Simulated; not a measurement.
Run this with the Python package of the program (0.2.0) and show what comes out.

Contents of `li2hn.vasp`:
```text
Li2HN
1.0
  -1.77319500    2.70737500    1.72757100
   1.77319500   -2.70737500    1.72757100
   1.77319500    2.70737500   -1.72757100
Li H N
2 1 1
Direct
   0.80591300    0.52203800    0.28387500
   0.23816300    0.52203800    0.71612500
   0.23748900    0.23748900    0.00000000
   0.93843500    0.93843500    0.00000000
```

`partial.py`:
```python
# -*- coding: utf-8 -*-
import itertools
import warnings

import dft as az
from ase.io import read
import numpy as np

XC = "pbesol"
KMESH = (8, 8, 8)
OCCUPATIONS = "fixed"


def main():
    atoms = read("li2hn.vasp", format="vasp")
    system = az.Crystal.from_ase(atoms)

    model = (
        system.calculation()
        .functional(XC)
        .kpoints(*KMESH)
        .occupations(OCCUPATIONS)
        .band_densities([("v2", "v1"), ("c1", "c2")])
    )
    with warnings.catch_warnings(record=True) as caught:
        warnings.simplefilter("always")
        out = model.run()
    print("warnings raised:", sorted(w.category.__name__ for w in caught) or "none")
    summary = out.report
    cell = np.asarray(out.lattice.cell_ang)
    for names, window in zip([("v2", "v1"), ("c1", "c2")], out.band_densities().windows):
        density = window.outcome.density
        rho = density.channels[0].density_e_per_ang3
        axes = density.fft_grid_basis @ cell
        points = np.stack(np.meshgrid(*(np.arange(n) / n for n in rho.shape), indexing="ij"), axis=-1)
        print("bands", names, "electrons", np.round(window.outcome.n_electrons, 3), "peak", round(float(rho.max()), 3), "e/A^3")
        for index, site in enumerate(out.lattice.sites):
            offset = points - np.asarray(site.position_ang) @ np.linalg.inv(axes)
            offset -= np.round(offset)
            distance = np.min([np.linalg.norm((offset + image) @ axes, axis=-1) for image in itertools.product((-1, 0, 1), repeat=3)], axis=0)
            print(f"   {index} {site.symbol:2s} {100 * rho[distance < 0.8].sum() / rho.sum():5.1f} % within 0.8 A")


if __name__ == "__main__":
    main()
```

```console
$ python partial.py
warnings raised: ['DeckWarning']
bands ('v2', 'v1') electrons [4.] peak 2.43 e/A^3
   0 Li   2.0 % within 0.8 A
   1 Li   2.0 % within 0.8 A
   2 H    6.4 % within 0.8 A
   3 N   43.5 % within 0.8 A
bands ('c1', 'c2') electrons [4.] peak 1.517 e/A^3
   0 Li   4.5 % within 0.8 A
   1 Li   4.5 % within 0.8 A
   2 H    9.7 % within 0.8 A
   3 N   18.5 % within 0.8 A
```

Notes:
- This cell is a computed structure, which may not be the phase found in nature.
- The windows are summed over all k-points with every state counted as full, the empty ones too; where a window cuts a degenerate level its bands share the weight. Values near the nuclei depend on the potentials. Spheres that overlap count density twice, so shares are no populations.
- The whole script took 4.7 s on 1 thread of Arm Neoverse V1 (shared host), peak memory 0.43 GiB.
